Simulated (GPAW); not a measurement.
Ag:

```
CELL_PARAMETERS angstrom
0.00000 2.04275 2.04275
2.04275 0.00000 2.04275
2.04275 2.04275 0.00000
ATOMIC_POSITIONS crystal
Ag 0.00000 0.00000 0.00000
```

```yaml
Program: GPAW 26.7.0
Task: relaxation of cell and atoms
Functional: PBEsol
Dispersion: D3
Potentials_or_basis: PAW data sets generated in the run's folder for this functional
Cutoff: 600 eV
Basis: pw
k_mesh: 11 × 11 × 11
Occupations: fermi-dirac, width 0.05 eV
Spin: no spin polarisation
```

At the start: pressure -6.9 GPa; volume 17.05 Å³/atom.

How do energy, volume and symmetry change on relaxing?

Over 4 steps the energy falls by 24.2 meV/atom and the volume is 16.03 Å³/atom (-6.0 %); space group Fm-3m (No. 225, to 0.05 Å).

The path:
| step | energy change (eV) | largest force (eV/Å) | pressure (GPa) | volume (Å³) |
| --- | --- | --- | --- | --- |
| 1 | 0.0000 | 0.0000 | -6.89 | 17.05 |
| 2 | -0.0179 | 0.0000 | -3.74 | 16.52 |
| 3 | -0.0241 | 0.0000 | 0.57 | 15.95 |
| 4 | -0.0242 | 0.0000 | -0.03 | 16.03 |

Final structure:
```xyz
1
Lattice="0.0000 2.0011 2.0011 2.0011 0.0000 2.0011 2.0011 2.0011 0.0000" Properties=species:S:1:pos:R:3 pbc="T T T"
Ag    0.0000    0.0000    0.0000
```

Caveat: the real-space grid changes only in steps as the cell moves; pairwise dispersion overbinds metals, which lowers pressure and volume.

Time and hardware: the PBEsol+D3 cell relaxation behind this took 34 s of wall time on one thread of Intel Xeon Platinum 8488C (Sapphire Rapids). The host was shared with other jobs, which can slow a run.
